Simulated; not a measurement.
Ionic part of the dielectric constant of AlGaN₂ at 11 GPa, mode by mode

Level of theory: DFT PBEsol, scalar-relativistic, plane waves, PAW. Plane waves to 420 eV; Γ-centred k mesh 12×12×6; fixed occupations. No spin polarisation. Phonons by linear response, acoustic sum rule imposed.

Symmetry: P3m1, No. 156, trigonal system. Conventional cell: a = 3.095 Å, b = 3.095 Å, c = 5.008 Å, α = 90.00°, β = 90.00°, γ = 120.00°. Al (site symmetry 3m) is surrounded by 4 N at 1.87 Å. Around Ga (site symmetry 3m) lie 4 N at 1.90 to 1.93 Å. Around N (site symmetry 3m) lie 3 Al at 1.87 Å and 1 Ga at 1.93 Å. Around N (site symmetry 3m) lie 1 Al at 1.87 Å and 3 Ga at 1.90 Å.

Other phases may be more stable at this pressure.

The primitive cell has V = 41.54 Å³ and ε∞,zz = 5.133. Each polar mode adds Δε = (4.92064×10⁷/V)·S/ν² along z, with S its oscillator strength in e²/amu, ν in cm⁻¹ and V in Å³.

Q: From these modes, find each Δε and ε0,zz.
```csv
ν (cm⁻¹),S_zz (e²/amu)
437.8,0.08326
629.2,1.273
744.4,0.06951
```

A:
| ν (cm⁻¹) | Δε |
| --- | --- |
| 437.8 | 0.51 |
| 629.2 | 3.81 |
| 744.4 | 0.15 |

The sum is 4.472, so ε0,zz = 9.60; the run's tensor has 9.60.

Q: Where do the longitudinal modes lie for a wave vector along z?

A: At 446, 734, 855 cm⁻¹. The Lyddane–Sachs–Teller product Π(ν_LO/ν_TO)² = 1.87 matches ε0/ε∞ = 1.87.

Whether AlGaN2 exists in this form wasn't checked.

Cost: 1 run of about 2.7 core-minutes, on Intel Xeon 6975P-C (Granite Rapids) (shared hosts).

The lattice response along z comes mostly from the mode at 629.2 cm⁻¹, which contributes 3.81 of the total 4.47 to the dielectric constant. It probably descends from the polar A1 vibration of wurtzite, in which cations and nitrogen move against each other and their dipoles add. The two weak modes probably derive from the silent B1 vibrations, whose dipoles cancel in the parent structure; Al/Ga ordering makes that cancellation incomplete. Their oscillator strengths are similar, so the larger contribution of the mode at 437.8 cm⁻¹ stems mainly from its lower frequency, through the inverse-square frequency weighting.

The longitudinal frequencies shouldn't be read as separate partners of the transverse ones. The weak mode at 744.4 cm⁻¹ lies within the broad polar band of the strong one, and the macroscopic field mixes them. The wide interval up to 855 cm⁻¹ therefore reflects polarity borrowed from the strong vibration, not a large intrinsic dipole of the weak one. A single pressure doesn't show whether compression strengthens or weakens this ionic screening.
